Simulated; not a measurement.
Space group P2_1/m (No. 11). a = 5.086 Å, b = 3.609 Å, c = 8.900 Å, α = 90.00°, β = 97.04°, γ = 90.00°
```
atom site symmetry x y z
  Zr    2e m  0.2834  0.7500  0.6564
   S    2e m  0.8790  0.7500  0.1642
   S    2e m  0.2377  0.2500  0.4442
   S    2e m  0.5297  0.2500  0.8306
```

Equation of state of this ZrS3 structure (not necessarily the ground state), with shape and atoms relaxed at each volume where symmetry leaves them free. Theory: DFT PBE+D3(BJ), scalar-relativistic, plane waves, PAW.

Plane waves to 420 eV, a k mesh through Γ of 6×8×4 on the computed 8-atom cell and Gaussian smearing (0.02 eV); no spin polarisation.

```json
{"V (Å³/atom)": "17.835", "E − E(largest V) (meV/atom)": "38.17", "P (GPa)": "8.41", "gap on mesh (eV)": "0.55"}
{"V (Å³/atom)": "18.443", "E − E(largest V) (meV/atom)": "11.92", "P (GPa)": "5.53", "gap on mesh (eV)": "0.74"}
{"V (Å³/atom)": "19.051", "E − E(largest V) (meV/atom)": "-4.47", "P (GPa)": "3.20", "gap on mesh (eV)": "0.91"}
{"V (Å³/atom)": "19.659", "E − E(largest V) (meV/atom)": "-12.99", "P (GPa)": "1.37", "gap on mesh (eV)": "0.99"}
{"V (Å³/atom)": "20.267", "E − E(largest V) (meV/atom)": "-15.45", "P (GPa)": "0.00", "gap on mesh (eV)": "1.03"}
{"V (Å³/atom)": "20.875", "E − E(largest V) (meV/atom)": "-13.49", "P (GPa)": "-0.96", "gap on mesh (eV)": "1.06"}
{"V (Å³/atom)": "21.483", "E − E(largest V) (meV/atom)": "-8.63", "P (GPa)": "-1.54", "gap on mesh (eV)": "1.09"}
{"V (Å³/atom)": "22.294", "E − E(largest V) (meV/atom)": "0.00", "P (GPa)": "-1.79", "gap on mesh (eV)": "1.10"}
```

**Question.** Fit a third-order Birch–Murnaghan equation to E(V).

**Answer.** V0 = 20.29 Å³/atom, B0 = 36 GPa, B0' = 10.4. B0' is unusual or poorly fixed by this range.

Wall-clock times with 8 atoms in the input, where recorded: PBE+D3(BJ) fixed-volume relaxation (7 runs), 58 to 75 s each; PBE+D3(BJ) cell relaxation, 87 s. They ran on 2 threads of Arm Neoverse V2. Launch command: `dft run input.yaml --threads 2 --pin off --max-ram 5120MiB --backend cpu --events-out ev --progress --plain --runs-dir out`. This isn't a like-for-like benchmark. The hosts were shared, so the times are rough. The program was a development build.
